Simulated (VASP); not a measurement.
# Na3P (P6_3/mmc) in VASP: a series of runs

One crystal, Na3P, is run at these levels: PBE; tasks: single point.

Everything below comes from runs of VASP 6.6.1. Logs are shortened: lines on timing, memory, paths and dates and some standing lists are left out, and cuts for length are marked.

## (1) Starting point

Symmetry: P6_3/mmc, No. 194, hexagonal system. Conventional cell: a = 4.967 Å, b = 4.967 Å, c = 8.852 Å, α = 90.00°, β = 90.00°, γ = 120.00°. Na (site symmetry -6m2) is surrounded by 3 P at 2.87 Å and 6 Na at 3.24 Å. Na (site symmetry 3m) is surrounded by 4 P at 2.92 to 3.24 Å and 7 Na at 3.02 to 3.24 Å. Around P (site symmetry -6m2) lie 11 Na at 2.87 to 3.24 Å.

The cell comes from a database or a generator and needn't be the stable form of this composition.

## (2) Single point, PBE

File INCAR:

```
ALGO = Fast
EDIFF = 1E-6
ENCUT = 520
GGA = PE
ISIF = 2
ISMEAR = 0
LASPH = T
LCHARG = T
LELF = T
LREAL = F
LVHAR = T
LWAVE = F
NBANDS = 36
NELM = 100
PREC = Accurate
SIGMA = 0.02
```

File KPOINTS:

```
k-points
0
Gamma
  12 12 4
```

File POSCAR:

```
Na3P
1.0
    4.9672151791      0.0000000000      0.0000000000
   -2.4836075896      4.3017345312      0.0000000000
    0.0000000000      0.0000000000      8.8516017843
Na P
6 2
Direct
    0.0000000000      0.0000000000      0.2500000000
    0.0000000000      0.0000000000      0.7500000000
    0.3333333333      0.6666666667      0.5793237499
    0.6666666667      0.3333333333      0.0793237499
    0.6666666667      0.3333333333      0.4206762501
    0.3333333333      0.6666666667      0.9206762501
    0.3333333333      0.6666666667      0.2500000000
    0.6666666667      0.3333333333      0.7500000000
```

Potentials or basis: VASP PAW PBE potentials, release 64 (Na_pv, P).

Launch:

```
cat potpaw_PBE.64/Na_pv/POTCAR potpaw_PBE.64/P/POTCAR > POTCAR
mpirun -np 1 vasp_std > vasp.out
```

OUTCAR:

```text
EDIFF = 1E-6
   ENCUT = 520
   GGA = PE
   ISIF = 2
   ISMEAR = 0
   LASPH = T
   LREAL = F
   NELM = 100
   PREC = Accurate

 ion  position               nearest neighbor table
   1  0.000  0.000  0.250-   7 2.87   7 2.87   7 2.87
   2  0.000  0.000  0.750-   8 2.87   8 2.87   8 2.87
   3  0.333  0.667  0.579-
   4  0.667  0.333  0.079-
   5  0.667  0.333  0.421-
   6  0.333  0.667  0.921-
   7  0.333  0.667  0.250-   1 2.87   1 2.87   1 2.87
   8  0.667  0.333  0.750-   2 2.87   2 2.87   2 2.87

  LATTYP: Found a hexagonal cell.
 ALAT       =     4.9672151791
 C/A-ratio  =     1.7820048992

  Lattice vectors:

 A1 = (   4.9672151791,   0.0000000000,   0.0000000000)
 A2 = (  -2.4836075896,   4.3017345312,   0.0000000000)
 A3 = (   0.0000000000,   0.0000000000,   8.8516017843)

Analysis of symmetry for initial positions (statically):
=====================================================================
 Subroutine PRICEL returns:
 Original cell was already a primitive cell.

 Routine SETGRP: Setting up the symmetry group for a
 hexagonal supercell.

 Subroutine GETGRP returns: Found 24 space group operations
 (whereof 12 operations were pure point group operations)
 out of a pool of 24 trial point group operations.

The static configuration has the point symmetry D_3d.
 The point group associated with its full space group is D_6h.

Analysis of symmetry for dynamics (positions and initial velocities):
=====================================================================
 Subroutine PRICEL returns:
 Original cell was already a primitive cell.

 Routine SETGRP: Setting up the symmetry group for a
 hexagonal supercell.

 Subroutine GETGRP returns: Found 24 space group operations
 (whereof 12 operations were pure point group operations)
 out of a pool of 24 trial point group operations.

The dynamic configuration has the point symmetry D_3d.
 The point group associated with its full space group is D_6h.

 Subroutine INISYM returns: Found 24 space group operations
 (whereof 12 operations are pure point group operations),
 and found     1 'primitive' translations

----------------------------------------------------------------------------------------

                                     Primitive cell

  volume of cell :     189.1378

  direct lattice vectors                    reciprocal lattice vectors
     4.967215179  0.000000000  0.000000000     0.201320048  0.116232184  0.000000000
    -2.483607590  4.301734531  0.000000000     0.000000000  0.232464368  0.000000000
     0.000000000  0.000000000  8.851601784     0.000000000  0.000000000  0.112973903

  length of vectors
     4.967215179  4.967215179  8.851601784     0.232464368  0.232464368  0.112973903

  position of ions in fractional coordinates (direct lattice)
     0.000000000  0.000000000  0.250000000
     0.000000000  0.000000000  0.750000000
     0.333333333  0.666666667  0.579323750
     0.666666667  0.333333333  0.079323750
     0.666666667  0.333333333  0.420676250
     0.333333333  0.666666667  0.920676250
     0.333333333  0.666666667  0.250000000
     0.666666667  0.333333333  0.750000000

  ion indices of the primitive-cell ions
   primitive index   ion index
                 1           1
                 2           2
                 3           3
                 4           4
                 5           5
                 6           6
                 7           7
                 8           8

----------------------------------------------------------------------------------------

 KPOINTS: k-points

Automatic generation of k-mesh.
 Grid dimensions read from file:
 generate k-points for:   12   12    4

 Generating k-lattice:

  Cartesian coordinates                     Fractional coordinates (reciprocal lattice)
     0.016776671  0.009686015  0.000000000     0.083333333  0.000000000  0.000000000
     0.000000000  0.019372031  0.000000000     0.000000000  0.083333333  0.000000000
     0.000000000  0.000000000  0.028243476     0.000000000  0.000000000  0.250000000

  Length of vectors
     0.019372031  0.019372031  0.028243476

  Shift w.r.t. Gamma in fractional coordinates (k-lattice)
     0.000000000  0.000000000  0.000000000

 Subroutine IBZKPT returns following result:
 ===========================================

 Found     57 irreducible k-points:

 Following reciprocal coordinates:
            Coordinates               Weight
  0.000000  0.000000  0.000000      1.000000
  0.083333  0.000000  0.000000      6.000000
  0.166667 -0.000000  0.000000      6.000000
  0.250000  0.000000  0.000000      6.000000
  0.333333  0.000000  0.000000      6.000000
  0.416667  0.000000  0.000000      6.000000
[... 16 lines left out ...]
  0.250000  0.000000  0.250000     12.000000
  0.333333  0.000000  0.250000     12.000000
 [... further k-points ...]
   k-points           NKPTS =     57   k-points in BZ     NKDIM =     57   number of bands    NBANDS=     36
   number of dos      NEDOS =    301   number of ions     NIONS =      8
   total plane-waves  NPLWV = 112000
   dimension x,y,z NGX =    40 NGY =   40 NGZ =   70
   dimension x,y,z NGXF=    80 NGYF=   80 NGZF=  140
   ions per type =               6   2
   NGX,Y,Z   is equivalent  to a cutoff of  13.39, 13.39, 13.15 a.u.
   NGXF,Y,Z  is equivalent  to a cutoff of  26.77, 26.77, 26.29 a.u.
 SYSTEM =  unknown system
   PREC   = accura    normal or accurate (medium, high low for compatibility)
   ISTART =      0    job   : 0-new  1-cont  2-samecut
   ICHARG =      2    charge: 1-file 2-atom 10-const
   ISPIN  =      1    spin polarized calculation?
   LNONCOLLINEAR =      F non collinear calculations
   LSORBIT =      F    spin-orbit coupling
   LASPH  =      T    aspherical Exc in radial PAW
   ENCUT  =  520.0 eV  38.22 Ry    6.18 a.u.   9.24  9.24 16.46*2*pi/ulx,y,z
   NELM   =    100;   NELMIN=  2; NELMDL= -5     # of ELM steps
   EDIFF  = 0.1E-05   stopping-criterion for ELM
   LREAL  =      F    real-space projection
   EDIFFG = 0.1E-04   stopping-criterion for IOM
   NSW    =      0    number of steps for IOM
   IBRION =     -1    ionic relax: 0-MD 1-quasi-New 2-CG
   NFREE  =      0    steps in history (QN), initial steepest desc. (CG)
   ISIF   =      2    stress and relaxation
   ISYM   =      2    0-nonsym 1-usesym 2-fastsym
   POTIM  = 0.5000    time-step for ionic-motion
   TEBEG  =    0.0;   TEEND  =   0.0 temperature during run
   PSTRESS=    0.0 pullay stress
   NELECT =      52.0000    total number of electrons
   NUPDOWN=      -1.0000    fix difference up-down
   EMIN   =  10.00;   EMAX   =-10.00  energy-range for DOS
   EFERMI =   0.00;   METHOD = LEGACY
   ISMEAR =     0;   SIGMA  =   0.02  broadening in eV -4-tet -1-fermi 0-gaus
   EFERMI_NEDOS =   21; number of points for ismear=-14 and -15
   IALGO  =     68    algorithm
   IMIX   =      4    mixing-type and parameters
     AMIX     =   0.40;   BMIX     =  1.00
     AMIX_MAG =   1.60;   BMIX_MAG =  1.00
  volume/ion in A,a.u.               =      23.64       159.55
  Fermi-wavevector in a.u.,A,eV,Ry     =   1.064510  2.011632 15.417874  1.133182
  Thomas-Fermi vector in A             =   2.200031
   LORBIT       =      0    0 simple, 1 ext, 2 COOP (PROOUT), +10 PAW based schemes
   GGA     = PE    functional components
   LHFCALC =     F    Hartree Fock is set to
   AEXX    =    0.0000 exact exchange contribution
   IVDW    =     0    specifies the selected vdW correction
   LEPSILON=     F    determine dielectric tensor
   LRPA    =     F    only Hartree local field effects (RPA)
 non-spin polarized calculation
 RMM-DIIS sequential band-by-band and
 Gauss-broadening in eV      SIGMA  =   0.02
  energy-cutoff  :      520.00
  volume of cell :      189.14
 maximum number of plane-waves:      5112
 NGX is ok and might be reduce to    40
   NGX = 19   NGY = 19   NGZ = 33

 number of electron      51.9999979 magnetization

 Free energy of the ion-electron system (eV)
  ---------------------------------------------------
  ext. energy  EPLUGINS =         0.00000000
  ---------------------------------------------------
  free energy    TOTEN  =       -21.42967491 eV

  energy without entropy =      -21.42967491  energy(sigma->0) =      -21.42967491

 E-fermi :   1.3826     XC(G=0):  -7.9241

 val. band max:        1.3009086456   @ k =   0.0000   0.0000   0.0000
 cond. band min:       1.7082870441   @ k =   0.0000   0.0000   0.0000
 fundamental gap:      0.4073783985
 Fermi energy:         1.3826204930

 k-point     1 :       0.0000    0.0000    0.0000
  band No.  band energies     occupation
      1     -22.4995      2.00000
      2     -22.4995      2.00000
      3     -22.4895      2.00000
      4     -22.4895      2.00000
      5     -22.4824      2.00000
      6     -22.4722      2.00000
[... 28 lines left out ...]
     35       7.2658      0.00000
     36       7.2665      0.00000

 k-point     2 :       0.0833    0.0000    0.0000
  band No.  band energies     occupation
      1     -22.5000      2.00000
      2     -22.4999      2.00000
      3     -22.4899      2.00000
      4     -22.4895      2.00000
      5     -22.4833      2.00000
      6     -22.4717      2.00000
[... 28 lines left out ...]
     35       6.7984      0.00000
     36       6.8536      0.00000

 k-point     3 :       0.1667   -0.0000    0.0000
  band No.  band energies     occupation
      1     -22.5013      2.00000
      2     -22.5010      2.00000
      3     -22.4909      2.00000
      4     -22.4893      2.00000
      5     -22.4857      2.00000
      6     -22.4702      2.00000
[... 28 lines left out ...]
     35       6.5326      0.00000
     36       7.0853      0.00000
[... 742 lines left out ...]
 k-point    23 :       0.2500    0.0000    0.2500
  band No.  band energies     occupation
      1     -22.5016      2.00000
      2     -22.5008      2.00000
      3     -22.4941      2.00000
      4     -22.4919      2.00000
      5     -22.4857      2.00000
      6     -22.4728      2.00000
[... 28 lines left out ...]
     35       6.9589      0.00000
     36       7.5611      0.00000

 k-point    24 :       0.3333    0.0000    0.2500
  band No.  band energies     occupation
      1     -22.5032      2.00000
      2     -22.5021      2.00000
      3     -22.4954      2.00000
      4     -22.4927      2.00000
      5     -22.4869      2.00000
      6     -22.4727      2.00000
[... 28 lines left out ...]
     35       7.3315      0.00000
     36       8.1653      0.00000

 [... further k-points ...]

------------------------ aborting loop because EDIFF is reached ----------------------------------------

  FORCE on cell =-STRESS in cart. coord.  units (eV):
  Direction    XX          YY          ZZ          XY          YZ          ZX
  --------------------------------------------------------------------------------------
  -------------------------------------------------------------------------------------
  Total        0.0474539      0.0474539     -0.0046877     -0.0000000      0.0000000      0.0000000
  in kB        0.4019796      0.4019796     -0.0397096     -0.0000000      0.0000000      0.0000000
  external PRESSURE =       0.2547499 kB  Pullay stress =       0.0000000 kB

 VOLUME and BASIS-vectors are now :
 -----------------------------------------------------------------------------
  energy-cutoff  :      520.00
  volume of cell :      189.14
      direct lattice vectors                 reciprocal lattice vectors
     4.967215179  0.000000000  0.000000000     0.201320048  0.116232184  0.000000000
    -2.483607590  4.301734531  0.000000000     0.000000000  0.232464368  0.000000000
     0.000000000  0.000000000  8.851601784     0.000000000  0.000000000  0.112973903

 POSITION                                       TOTAL-FORCE (eV/Angst)
 -----------------------------------------------------------------------------------
      0.00000      0.00000      2.21290         0.000000      0.000000     -0.000000
      0.00000      0.00000      6.63870         0.000000      0.000000     -0.000000
     -0.00000      2.86782      5.12794        -0.000000      0.000000      0.003470
      2.48361      1.43391      0.70214         0.000000     -0.000000      0.003470
      2.48361      1.43391      3.72366        -0.000000     -0.000000     -0.003470
     -0.00000      2.86782      8.14946        -0.000000     -0.000000     -0.003470
     -0.00000      2.86782      2.21290         0.000000      0.000000     -0.000000
      2.48361      1.43391      6.63870        -0.000000      0.000000     -0.000000
 -----------------------------------------------------------------------------------
    total drift:                               -0.000000      0.000000     -0.000000

  FREE ENERGIE OF THE ION-ELECTRON SYSTEM (eV)
  ---------------------------------------------------
  free  energy   TOTEN  =       -21.4296749100 eV

  energy  without entropy=      -21.4296749100  energy(sigma->0) =      -21.42967491
```

It took 5.9 min on 1 thread of Intel Xeon Platinum 8488C (Sapphire Rapids), shared host; peak memory 0.48 GiB.

What came out:

| Quantity | Value |
| --- | --- |
| Free energy | -21.4297 eV |
| Pressure | 0.0 GPa |
| Largest force | 0.003 eV/Å |
| Band gap on the k mesh | 0.41 eV, direct |

Forces in eV/Å, atoms in the order of the input:
```
Na   0.000  0.000  0.000
Na   0.000  0.000  0.000
Na   0.000  0.000  0.003
Na   0.000  0.000  0.003
Na   0.000  0.000 -0.003
Na   0.000  0.000 -0.003
P    0.000  0.000  0.000
P    0.000  0.000  0.000
```

A k mesh can miss the band edges. As with any semilocal functional, this PBE gap is likely too small.

## (3) Single point, PBE

This run uses another cell than the first one, of 22.97 Å³/atom, 0.972 times its volume.

File INCAR:

```
SYSTEM = Na3P
PREC = Accurate
ENCUT = 520
EDIFF = 1E-7
ISMEAR = 0
SIGMA = 0.1
LREAL = .FALSE.
LASPH = .TRUE.
NELM = 100
ALGO = Normal
ISIF = 2
LWAVE = .FALSE.
LCHARG = .FALSE.
GGA = PE
NBANDS = 36
```

File KPOINTS:

```
Automatic mesh
0
G
  6 6 2
  0 0 0
```

File POSCAR:

```
Na3P
1.0
    4.9202170400      0.0000000000      0.0000000000
   -2.4601085200      4.2610330600      0.0000000000
    0.0000000000      0.0000000000      8.7652111100
Na P
6 2
Direct
    0.0000000000      0.0000000000      0.2500000000
    0.0000000000      0.0000000000      0.7500000000
    0.3333333400      0.6666666900      0.5802155100
    0.6666666900      0.3333333400      0.0802155100
    0.6666666900      0.3333333400      0.4197844900
    0.3333333400      0.6666666900      0.9197844900
    0.3333333400      0.6666666900      0.2500000000
    0.6666666900      0.3333333400      0.7500000000
```

Potentials or basis: VASP PAW PBE potentials, release 64 (Na_pv, P).

Launch:

```
cat potpaw_PBE.64/Na_pv/POTCAR potpaw_PBE.64/P/POTCAR > POTCAR
mpirun -np 1 vasp_std > vasp.out
```

Run time: 2 min. Hardware: 1 thread of Intel Xeon Platinum 8259CL at 2.50GHz (Skylake/Cascade Lake), shared host; peak memory 0.34 GiB.

It converged, with:

| Item | Value |
| --- | --- |
| Free energy | -21.4100 eV |
| Pressure | 0.8 GPa |
| Largest force | 0.013 eV/Å |
| Band gap on the k mesh | 0.49 eV, direct |

Forces in eV/Å, atoms in the order of the input:
```
Na   0.000  0.000  0.000
Na   0.000  0.000  0.000
Na   0.000  0.000 -0.013
Na   0.000  0.000 -0.013
Na   0.000  0.000  0.013
Na   0.000  0.000  0.013
P    0.000  0.000  0.000
P    0.000  0.000  0.000
```

Levels at points of the mesh, in eV from the valence-band top:
```csv
k point,band 24,band 25,band 26,band 27,band 28,band 29
"(0.00, 0.00, 0.00)",-0.12,0.00,0.00,0.49,2.59,4.20
"(0.50, 0.00, 0.00)",-0.63,-0.57,-0.24,2.07,2.42,2.84
"(0.00, 0.00, 0.50)",-0.06,-0.06,-0.06,2.00,2.00,4.17
"(0.50, 0.00, 0.50)",-0.61,-0.42,-0.42,1.84,1.84,3.82
```

A hybrid or GW would open this gap; PBE tends to underestimate it.
